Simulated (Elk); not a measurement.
**Compton profiles of TiNi (Pm-3m)**

```
Ti Ni
1.0
     2.98807    0.00000    0.00000
     0.00000    2.98807    0.00000
     0.00000    0.00000    2.98807
Ti Ni
1 1
Direct
  0.50000 0.50000 0.50000
  0.00000 0.00000 0.00000
```

Level of theory, where no other is named: PBEsol, all-electron APW+lo in Elk 11.2.3 with local patches, scalar-relativistic. k mesh 10×10×10, Fermi-Dirac smearing of 0.054 eV, RKmax 7.5. Cell and positions are as listed in the database, not relaxed. The structure is one entry of a database and needn't be the stable phase.

The momentum density of the 28 electrons in bands (cores left out) is summed up to 8 bohr⁻¹ and integrated over planes: J(p) = ∬ ρ(p) d²p⊥, in electrons a cell per bohr⁻¹, impulse approximation, no correlation correction.

Question: What are the directional profiles (Cartesian directions)?

Answer: 

```
p (bohr⁻¹)  J[100]  J[110]  J[111]
      0.00   8.345   8.565   8.694
      0.25   8.075   8.313   8.318
      0.50   7.736   7.417   7.403
      0.75   6.449   6.345   6.289
      1.00   5.232   5.349   5.369
      1.25   4.240   4.332   4.208
      1.50   3.526   3.453   3.563
      1.75   2.870   2.816   2.817
      2.00   2.185   2.213   2.188
      2.25   1.805   1.793   1.803
      2.50   1.424   1.452   1.417
      2.75   1.175   1.133   1.172
      3.00   0.860   0.892   0.916
      3.25   0.704   0.712   0.689
      3.50   0.565   0.566   0.563
      3.75   0.467   0.453   0.451
      4.00   0.375   0.362   0.369
```

Question: How many electrons have |p| along the first direction under 4 bohr⁻¹?

Answer: Twice the area under J[100] is 25.84 (the cutoff trims the planes, and the coarse grid in p adds an error of a per cent or so) of 28; the rest lies at higher momentum, in the tails that orthogonality to the cores and any tightly bound shells give, or beyond the cutoff.

Keep in mind: no spin polarisation, a magnetic state may lie lower; this form is stable only when hot or under pressure; cold crystals distort or take another structure; this read-out of Elk was held against a second program or published values on a few crystals only; momentum cutoff trims the tails of tight shells; anisotropy of a metal carries mesh noise.

Cost: the Elk run behind this (2 atoms in its input, one SCF iteration) took 53 s of wall time on one thread of Intel Xeon 6975P-C (Granite Rapids). The command was `OMP_NUM_THREADS=1 elk`. The host was shared with other jobs, which can slow a run.
